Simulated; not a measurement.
# SrZn2As2: do energies and stresses tell the same story?

Computed with DFT LDA, scalar-relativistic, plane waves, PAW.

Cutoff 420 eV; k points 12×12×6 on the computed 5-atom cell (Γ-centred); Gaussian smearing, width 0.01 eV; no spin polarisation.

Relaxed cell: P-3m1, a = 4.132 Å, b = 4.132 Å, c = 7.099 Å, α = 90.00°, β = 90.00°, γ = 120.00°, 5 atoms in the primitive cell. Whether it is the stable form of this composition wasn't checked.

Energies at zero smearing and pressures from the stress tensor, at volumes with shape and atoms relaxed:
```tsv
V (Å³/atom)	E − E(first) (meV/atom)	P (GPa)
18.476	0.00	11.36
19.106	-37.41	7.78
19.736	-61.85	4.74
20.366	-75.30	2.16
20.996	-79.42	-0.01
21.626	-75.61	-1.86
22.256	-65.08	-3.44
23.096	-42.31	-5.18
```

Question: Check P = −dE/dV between neighbouring volumes, and get the bulk modulus from the pressures alone.

Answer: With 1 eV/Å³ = 160.2 GPa:
| middle V (Å³/atom) | −ΔE/ΔV (GPa) | mean P (GPa) |
| --- | --- | --- |
| 18.791 | 9.516 | 9.567 |
| 19.421 | 6.217 | 6.260 |
| 20.051 | 3.420 | 3.452 |
| 20.681 | 1.048 | 1.074 |
| 21.311 | -0.969 | -0.937 |
| 21.941 | -2.679 | -2.648 |
| 22.676 | -4.342 | -4.307 |

The two differ by 0.05 GPa at most. The mean of two end pressures misses the average over a step by about ΔV² P″/12, up to 0.05 GPa here; with that taken off 0.01 GPa remains. Around V = 20.996 Å³/atom, the two neighbours give B = −V ΔP/ΔV = 20.996 × 4.02 / 1.260 = 67.0 GPa, against B0 = 67.0 GPa from the Birch–Murnaghan fit of the energies.

Wall times with 5 atoms in the input, where recorded: LDA fixed-volume relaxation (4 runs), 30 to 36 s each; LDA single point, 59 s; LDA cell relaxation, 66 s. They ran on 2 threads of Arm Neoverse V2. Launch command: `dft run input.yaml --threads 2 --pin off --max-ram 5120MiB --backend cpu --events-out ev --progress --plain --runs-dir out`. The times give a sense of scale, and aren't a controlled comparison. The hosts were shared, and the program was a development build.
